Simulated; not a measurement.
**EuS: equation of state with r2SCAN**

**Measured values to compare with.**

“Crystal-field mediated electronic transitions of EuS up to 35 GPa”, 2022, pmc:8786971 quotes, for a bulk crystal of EuS: bulk modulus 61.5 ± 0.5 GPa.

Crystal: EuS.

```
Eu S
1.0
     0.00000    2.97850    2.97850
     2.97850    0.00000    2.97850
     2.97850    2.97850    0.00000
Eu S
1 1
Direct
  0.00000 0.00000 0.00000
  0.50000 0.50000 0.50000
```

- Program: an electronic-structure code
- Task: equation of state
- Functional: r2SCAN
- Potentials or basis: built-in PAW
- Cutoff: 500 eV
- Density cutoff: 2000 eV
- k mesh: 8 × 8 × 8
- Occupations: fermi-dirac, width 0.05 eV
- Spin: collinear spin, ferromagnetic start
- Starting moments: [7.0, 0.0] μB

* Equilibrium volume: 25.32 Å³/atom
* Bulk modulus: 54 GPa
* Pressure derivative of the bulk modulus: 4.3

Energy against volume, from the lowest point:
```csv
volume (Å³/atom),energy (meV/atom)
24.838,1.58
25.367,0.00
25.895,2.11
26.424,7.53
26.952,15.92
27.481,26.94
28.009,40.37
```

All runs of the series together: 49 s on 2 threads of Intel(R) Xeon(R) CPU @ 2.80GHz (Skylake/Cascade Lake), on a shared host.

Against the measured bulk modulus of EuS, 61.5 GPa (quoted in “Crystal-field mediated electronic transitions of EuS up to 35 GPa”, 2022, pmc:8786971), the calculated 54 GPa is off by -12.1 %. The fit is for a static lattice scaled at fixed shape and fixed fractional positions.

Caveat: the magnetic or orbital state may not be the lowest; the PAW data sets were made with another functional, which shifts forces and pressure a little; without U or exact exchange the f levels are misplaced, which can close gaps and shift moments and volumes. The state reached can hang on the start; a lower one may exist.
